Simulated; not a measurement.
**Sr2SnO4: the cell at several levels of theory**

One table from this session's results is given with a row withheld; the runs are named, their logs left out.

The COD entry's cell or inner coordinates are ideal or old and differ from later refinements, so a difference from it is no clean test against experiment.

Program: an electronic-structure code. PAW datasets, plane waves, zero pressure. No spin polarisation and no zero-point or thermal motion.

## The system as given

This is the cell as the run starts from it, not yet at rest; its lengths are not the crystal's.

It is tetragonal, I4/mmm (No. 139); conventional cell a = 4.037 Å, c = 12.530 Å, 14.59 Å³ an atom. Near Sr stand 9 O at 2.51–2.86 Å; near Sn stand 6 O at 1.92–2.02 Å; near O stand 1 Sn at 1.92 Å and 5 Sr at 2.51–2.86 Å; near O stand 2 Sn at 2.02 Å and 4 Sr at 2.73 Å.

Coordinates:

```
CELL_PARAMETERS angstrom
-2.01850 2.01850 6.26500
2.01850 -2.01850 6.26500
2.01850 2.01850 -6.26500
ATOMIC_POSITIONS crystal
Sr 0.35300 0.35300 0.00000
Sr 0.64700 0.64700 0.00000
Sn 0.00000 0.00000 0.00000
O 0.15300 0.15300 0.00000
O 0.84700 0.84700 0.00000
O 0.00000 0.50000 0.50000
O 0.50000 0.00000 0.50000
```

Set-up of the first run:

input.yaml

```yaml
crystal:
  lattice:
    - [-2.0185, 2.0185, 6.265]
    - [2.0185, -2.0185, 6.265]
    - [2.0185, 2.0185, -6.265]
  atoms:
    - { symbol: Sr, position: [0.353, 0.353, 0.0] }
    - { symbol: Sr, position: [0.647, 0.647, 0.0] }
    - { symbol: Sn, position: [0.0, 0.0, 0.0] }
    - { symbol: O, position: [0.153, 0.153, 0.0] }
    - { symbol: O, position: [0.847, 0.847, 0.0] }
    - { symbol: O, position: [0.0, 0.5, 0.5] }
    - { symbol: O, position: [0.5, 0.0, 0.5] }
kpoints:
  mp_grid: { grid: [8, 8, 8] }
hamiltonian:
  xc: pbe
scf:
  occupations: { method: fermi_dirac, width: 0.02 }
relax:
  f_tol: 0.005
  cell: {}
```

On the command line:

```
> dft run input.yaml --threads 4 --pin off --max-ram 7372MiB --backend cpu --events-out ev --progress --plain --runs-dir out
```

Steps of the session up to this table: Relaxing with PBE; r2SCAN: cell and atoms; Relaxation with PBEsol; Relaxation with LDA.

One table of the session follows, with a row left open; its other results are not shown here.

It belongs to the step «The cells side by side». 

| level | a (Å) | c (Å) | volume (Å³/atom) |
| --- | --- | --- | --- |
| PBE | ? | ? | ? |
| r2SCAN | 4.057 | 12.623 | 14.838 |
| PBEsol | 4.059 | 12.521 | 14.735 |
| LDA | 4.013 | 12.405 | 14.268 |

**Question.** Estimate the row for PBE.

As computed: a (Å): 4.114; c (Å): 12.667; volume (Å³/atom): 15.311. In the column «a (Å)» it is the highest.

In words: From the start to the first minimum the volume moved by +5.0 %. The volume runs from LDA (least) to PBE (most), a spread of 7.3 %, or 2.4 % in length if all axes shared it alike.

Wall time of the runs with 7 atoms in the input: PBE relaxation, 44 s; PBEsol relaxation, 46 s; LDA relaxation, 68 s; r2SCAN relaxation, 81 s. They ran on 4 threads of Arm Neoverse V1 or Intel Xeon Platinum 8259CL (Skylake/Cascade Lake). Each time covers all that its run computed. The hosts were shared, and the program was a development build.
